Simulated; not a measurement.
Crystal: BaC2.

```
Ba C
1.0
    -2.20352    2.20352    3.63449
     2.20352   -2.20352    3.63449
     2.20352    2.20352   -3.63449
Ba C
1 2
Cartesian
  0.0000 0.0000 0.0000
  0.0000 0.0000 3.0020
  0.0000 0.0000 4.2670
```

The cell comes from a database or a generator and needn't be the stable form of this composition.

Base run:

```yaml
Program: an electronic-structure code
Functional: PBEsol
Potentials_or_basis: built-in PAW
Cutoff: "420 eV (not typed: the program's choice for these potentials)"
k_mesh: 9 × 9 × 9
Occupations: fermi-dirac, width 0.05 eV
Spin: no spin polarisation
```

Its results: band gap on the k mesh 1.58 eV, indirect (least direct gap 2.30 eV); pressure -2.3 GPa; largest force 0.063 eV/Å.

Q: The run is repeated on the same cell with these changes: functional from PBEsol to PBE. What comes out?

A: Band gap on the k mesh 1.70 eV, indirect (least direct gap 2.40 eV); pressure -0.6 GPa; largest force 0.098 eV/Å.

PBE binds less tightly than PBEsol, so the same cell stands under more pressure.

Caveats: spin-orbit coupling is left out, which moves the levels of the heavy elements; the PAW data sets come from PBE, with cores solved anew for the run's functional, which leaves a small shift of forces and pressure (some runs).

A k mesh can miss the band edges.

Wall times with 3 atoms in the input: PBEsol band structure, 5.5 s; PBE band structure, 5.6 s. They ran on 2 threads of Intel Xeon at 2.7 GHz. The times give a sense of scale, and aren't a controlled comparison. The hosts were shared, so the times are rough. The program was a development build.
